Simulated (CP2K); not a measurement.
**V under changes of volume**

One of the cells (13.891 Å³/atom); the others are scaled copies at fixed shape and fractional positions:

```
V
1.0
     2.62293    0.00000    0.00000
    -0.87431    2.47292    0.00000
    -0.87431   -1.23646    2.14161
V
1
Direct
  0.00000 0.00000 0.00000
```

| Item | Value |
| --- | --- |
| Program | CP2K 2026.2 |
| Functional | LDA |
| Potentials or basis | GTH_POTENTIALS V GTH-PADE-q13; TZVP-MOLOPT-PBE-GTH basis |
| Density cutoff | 6123 eV |
| k mesh | 12 × 12 × 12 |
| Occupations | fermi-dirac, width 0.1 eV |
| Spin | collinear spin, ferromagnetic start |
| Starting moments | [2.0] μB |

| volume (Å³/atom) | energy over the lowest point (meV/atom) | pressure (GPa) |
| --- | --- | --- |
| 13.058 | 0.00 | -6.6 |
| 13.336 | 15.44 | -10.3 |
| 13.613 | 36.89 | -13.6 |
| 13.891 | 63.75 | -16.5 |
| 14.169 | 95.50 | -19.2 |
| 14.447 | ? | ? |
| 14.725 | 171.75 | -23.8 |

Q: What does the run at 14.447 Å³/atom give?

A: Energy over the lowest point 131.65 meV/atom; pressure -21.6 GPa.

Worked out: A Birch-Murnaghan fit of order 3 (a polynomial in V^(-2/3)) to the other rows has no minimum within the range. It gives 131.66 meV/atom at 14.447 Å³/atom, against the run's 131.65, and -dE/dV = -22.0 GPa, against -21.6.

Energies are extrapolated to zero smearing.

Caveats: the basis of atomic orbitals isn't converged, which shifts pressures, moduli and gaps.

Run times: 7 timed runs behind this (LDA single point) took 1.7 to 3.7 min of wall time each (median 1.8 min), on 2 threads of Arm Neoverse V2. Launch command: `OMP_NUM_THREADS=2 cp2k.psmp -i v_eos.inp -o v_eos.out`. The hosts were shared with other jobs, which can slow a run.
